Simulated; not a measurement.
# EuIrGe3

The computed numbers are results of PBE+U (U_eff = 6 eV on Eu 4f), scalar-relativistic (collinear spin) in a plane-wave PAW code at 420 eV, 8×8×8 k-mesh, Gaussian smearing of 0.05 eV; PAW files: the program's generated set soft_2.

```cif
data_structure
_symmetry_space_group_name_H-M 'I4mm'
_symmetry_Int_Tables_number 107
_cell_length_a 4.4858
_cell_length_b 4.4858
_cell_length_c 10.1617
_cell_angle_alpha 90.000
_cell_angle_beta 90.000
_cell_angle_gamma 90.000
_cell_volume 204.48
loop_
_atom_site_label
_atom_site_type_symbol
_atom_site_symmetry_multiplicity
_atom_site_Wyckoff_symbol
_atom_site_fract_x
_atom_site_fract_y
_atom_site_fract_z
_atom_site_occupancy
Eu1 Eu 2 a 0.50000 0.50000 0.49967 1
Ge1 Ge 4 b 0.50000 0.00000 0.24444 1
Ge2 Ge 2 a 0.50000 0.50000 0.08550 1
Ir1 Ir 2 a 0.00000 0.00000 0.34854 1
```

The chain of runs began from a structure of the Materials Project database, expanded in volume; all values here are this work's own. Such entries can be computed or ordered models and not known phases.

Magnetic state: ferromagnetic, site spin moments Eu 6.91 μB.

The cell above was scaled in volume, and shape and atoms were relaxed at each volume within its symmetry. Energies are counted from the cell above.

The cell is relaxed to zero pressure at this level.

```tsv
V (Å³/atom)	ΔE (meV/atom)	P from the stress (GPa)
19.323	19.51	5.77
19.630	10.16	4.04
20.039	2.59	1.96
20.448	0.00	0.12
20.857	1.86	-1.52
21.266	7.62	-2.98
21.879	22.75	-4.89
22.492	44.68	-6.51
```

Question: Do the energies and the pressures agree? Compare −ΔE/ΔV between neighbouring points (1 meV/Å³ = 0.1602 GPa) with the mean of their pressures.

Answer: 
```json
{"interval (Å³/atom)": "19.32 to 19.63", "−ΔE/ΔV (GPa)": "4.9", "mean P (GPa)": "4.9"}
{"interval (Å³/atom)": "19.63 to 20.04", "−ΔE/ΔV (GPa)": "3.0", "mean P (GPa)": "3.0"}
{"interval (Å³/atom)": "20.04 to 20.45", "−ΔE/ΔV (GPa)": "1.0", "mean P (GPa)": "1.0"}
{"interval (Å³/atom)": "20.45 to 20.86", "−ΔE/ΔV (GPa)": "-0.7", "mean P (GPa)": "-0.7"}
{"interval (Å³/atom)": "20.86 to 21.27", "−ΔE/ΔV (GPa)": "-2.3", "mean P (GPa)": "-2.2"}
{"interval (Å³/atom)": "21.27 to 21.88", "−ΔE/ΔV (GPa)": "-4.0", "mean P (GPa)": "-3.9"}
{"interval (Å³/atom)": "21.88 to 22.49", "−ΔE/ΔV (GPa)": "-5.7", "mean P (GPa)": "-5.7"}
```
They differ by 0.03 GPa at most.

Question: What do the two routes give for V0, B0 and B0′?

Answer: A third-order Birch–Murnaghan fit of the energies: V0 = 20.48 Å³/atom, B0 = 86 GPa, B0′ = 4.7. A polynomial of P in ln V, with B = −dP/d ln V at P = 0: V0 = 20.48 Å³/atom, B0 = 86 GPa, B0′ = 4.9.

B0·V0 = 86.2 GPa × 20.48 Å³ = 11.02 eV/atom sets the scale: near the minimum ΔE ≈ ½ B0 V0 x², with x = V/V0 − 1, and a pressure of 0.9 GPa squeezes the volume by about 1 %. At the ends of the curve: x = −5.6 % predicts 17.5 meV/atom and the run gives 19.5; x = +9.8 % predicts 53.4 meV/atom and the run gives 44.7. The curve is steeper than the parabola on the compressed side and flatter on the expanded side: the bulk modulus rises with pressure.

Scalar-relativistic only: spin–orbit splittings of the heavy atoms' levels are missing. The run wasn't fully tested for a lower electronic state. Site moments are of spin, integrated over atomic spheres. No antiparallel order was tried.

Time and hardware: 8 of the runs behind this (inputs of 5 atoms) took 27 to 36 s of wall time each (median 28 s), on 4 threads of AMD EPYC 9R45 (Zen 5). Launch command: `dft run input.yaml --threads 4 --pin off --max-ram 7168MiB --backend cpu --events-out ev --progress --plain --runs-dir out`. The hosts were shared, so the times are rough. The program was a development build.
